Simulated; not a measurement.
From the elastic tensor of InGaP$_{2}$ to moduli and sound speeds

Method: DFT LDA, scalar-relativistic, plane waves, PAW. Plane waves to 420 eV; Γ-centred k mesh 12×12×12; fixed occupations. No spin polarisation.

It takes space group R3m (No. 160, trigonal). The conventional cell has a = 3.964 Å, b = 3.964 Å, c = 19.515 Å, α = 90.00°, β = 90.00°, γ = 120.00°. In (site symmetry 3m) has 4 P at 2.47 to 2.52 Å as nearest neighbours. Ga (site symmetry 3m) is surrounded by 4 P at 2.33 to 2.40 Å. P (site symmetry 3m) has 1 Ga at 2.33 Å and 3 In at 2.47 Å as nearest neighbours. P (site symmetry 3m) is surrounded by 3 Ga at 2.40 Å and 1 In at 2.52 Å.

Relaxed-ion constants (GPa, on the Cartesian axes of the calculation):
C11 = 138.4, C12 = 48.3, C13 = 42.8, C14 = -12.1, C22 = 138.4, C23 = 42.8, C24 = 12.1, C33 = 157.5, C44 = 37.3, C55 = 37.3, C56 = -12.1, C66 = 45.1 GPa; the others vanish.

Density 4.624 g/cm³; 4 atoms in 88.51 Å³.

The values that follow are for a polycrystal of randomly turned grains, by Hill's mean where one number stands.

| Property | Result |
| --- | --- |
| Bulk modulus, Voigt / Reuss / Hill | 78.0 / 77.9 / 78.0 GPa |
| Shear modulus, Voigt / Reuss / Hill | 44.0 / 39.8 / 41.9 GPa |
| Young's modulus | 107 GPa |
| Poisson ratio | 0.272 |
| Pugh ratio B/G | 1.86 |
| Universal anisotropy index | 0.52 |
| Longitudinal and transverse sound speeds | 5379 and 3010 m/s |
| Debye temperature from the mean sound speed | 355 K |

Whether InGaP2 exists in this form wasn't checked.

The elastic anisotropy lies almost entirely in shear: the Voigt and Reuss bulk moduli nearly coincide, while the shear bounds are 44.0 and 39.8 GPa. This is typical of a tetrahedral covalent network, where compression works against stiff bond stretching but many shears are taken up by softer bond-angle bending. The trigonal axis corresponds to a zinc-blende body diagonal, along which one set of bonds points, which explains why C33 exceeds C11. Neither this difference nor the non-zero C14 is by itself a signature of cation ordering, since a cubic zinc-blende tensor rotated to these axes shows both. The ordering is plainer in the bond lengths, where the size mismatch between In and Ga is shared between unequal bonds and probably angular distortion.

The Pugh ratio of 1.86 falls on the nominally ductile side of the usual criterion, yet III–V phosphides are brittle at room temperature. Directional bonding impedes dislocation glide, a barrier that elastic constants don't measure, so the ratio doesn't support a prediction of ductility.
